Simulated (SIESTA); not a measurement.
**Ge2Mo: relaxation of cell and atoms with PBEsol**

Crystal: Ge2Mo.

```
Mo Ge
1.0
    -1.66010    1.66010    4.09319
     1.66010   -1.66010    4.09319
     1.66010    1.66010   -4.09319
Mo Ge
1 2
Direct
  0.00000 0.00000 0.00000
  0.33833 0.33833 0.00000
  0.66167 0.66167 0.00000
```

The cell comes from a database or a generator and needn't be the stable form of this composition.

| Item | Value |
| --- | --- |
| Program | SIESTA 5.4.2 |
| Task | relaxation of cell and atoms |
| Functional | PBEsol |
| Potentials or basis | PseudoDojo 0.4 standard (PBEsol files) |
| Basis | DZP (energy shift 0.003 Ry; two zetas on semicore shells) |
| Grid cutoff | 800 Ry |
| Energy shift | 0.003 Ry |
| k mesh | 8 × 8 × 8 |
| Occupations | fermi-dirac, width 0.05 eV |
| Spin | no spin polarisation |
| Target pressure | 5 GPa |
| optimiser | Broyden |
| force tolerance | 0.01 eV/Å |

```yaml
Relaxed_volume: 14.66 Å³/atom
Relaxed_cell: a = 4.698 Å, b = 4.698 Å, c = 4.698 Å, α = 139.12°, β = 139.12°, γ = 59.20°
Space_group_after_relaxing_to_0.05_Å: I4/mmm (No. 139)
Energy_change_on_relaxing_the_enthalpy_is_what_falls: +4.6 meV/atom
Ionic_steps: 11
Pressure_after_relaxing: 5.1 GPa
Band_gap_on_the_k_mesh: none (metal or under the smearing width)
```

Forces in eV/Å, atoms in the order of the input:
```
Mo   0.000  0.000  0.000
Ge  -0.001 -0.001 -0.002
Ge   0.001  0.001  0.002
```

The path:
```
step  energy change (eV)  largest force (eV/Å)  pressure (GPa)  volume (Å³)
   1              0.0000                0.1787            0.17        45.12
   2             -0.0012                0.0204            0.65        44.97
   3             -0.0006                0.0211            1.32        44.81
   4              0.0150                0.0238            5.23        43.96
   5              0.0000                0.1008            1.52        44.74
   6              0.0110                0.0261            4.61        44.09
   7              0.0163                0.0114            5.42        43.92
   8              0.0172                0.0121            5.56        43.89
   9              0.0188                0.0179            5.79        43.84
  10              0.0164                0.0106            5.43        43.91
  11              0.0139                0.0021            5.06        43.99
```

Final structure:
```yaml
crystal:
  lattice:
    - [-1.64104, 1.64044, 4.08487]
    - [1.64044, -1.64104, 4.08487]
    - [1.64112, 1.64112, -4.08511]
  atoms:
    - { symbol: Mo, position: [0.00000, 0.00000, 0.00000] }
    - { symbol: Ge, position: [0.33714, 0.33714, 0.00000] }
    - { symbol: Ge, position: [0.66286, 0.66286, 0.00000] }
```

Wall time 30 min on 1 thread of Intel(R) Xeon(R) Platinum 8375C CPU @ 2.90GHz (Ice Lake), on a shared host, peak memory 0.62 GiB.

Caveat: the basis of atomic orbitals isn't converged, which shifts pressures, moduli and gaps.
